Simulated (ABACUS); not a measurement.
# NiPt: equation of state with SCAN

The system is NiPt.

```
CELL_PARAMETERS angstrom
2.70994 0.00000 0.00000
0.00000 2.70994 0.00000
0.00000 0.00000 3.57832
ATOMIC_POSITIONS crystal
Pt 0.00000 0.00000 0.00000
Ni 0.50000 0.50000 0.50000
```

The cell comes from a database or a generator and needn't be the stable form of this composition.

| Property | Result |
| --- | --- |
| Program | ABACUS 3.10.1 |
| Task | equation of state |
| Functional | SCAN |
| Potentials or basis | SG15 ONCV 1.2 PBE |
| Cutoff | 1333 eV |
| Density cutoff | 5333 eV |
| Basis | plane waves |
| k mesh | 7 × 7 × 6 |
| Occupations | fermi-dirac, width 0.05 eV |
| Spin | collinear spin, ferromagnetic start |
| Starting moments | [0.0, 1.0] μB |
| Radial cutoff of the potentials (pseudo_rcut) | 7 bohr |
| SCF threshold on the density | 1e-08 |
| Max SCF steps | 100 |
| Eigensolver | dav |
| Mixing | broyden |
| Mixing share | 0.4 |
| Symmetry key | 1 |

The equilibrium volume is 12.99 Å³/atom (rough: see the caveat) and the bulk modulus at fixed shape and positions is 282 GPa (rough).

Energy against volume, from the lowest point:
| volume (Å³/atom) | energy (meV/atom) |
| --- | --- |
| 12.351 | 32.77 |
| 12.876 | 0.00 |
| 13.402 | 9.07 |
| 13.928 | 44.39 |

All runs of the series together: 8.3 min on 4 threads of Intel(R) Xeon(R) 6975P-C (Granite Rapids), on a shared host.

Caveat: the fit is doubtful: noisy points or a state that changes with volume; the cell was scaled at fixed shape and fractional positions, which overstates the stiffness of a crystal with free parameters, most of all of layers and chains; the potentials were made for another functional, which shifts forces and pressure. Spin-orbit coupling is left out, which matters for the levels of Pt.
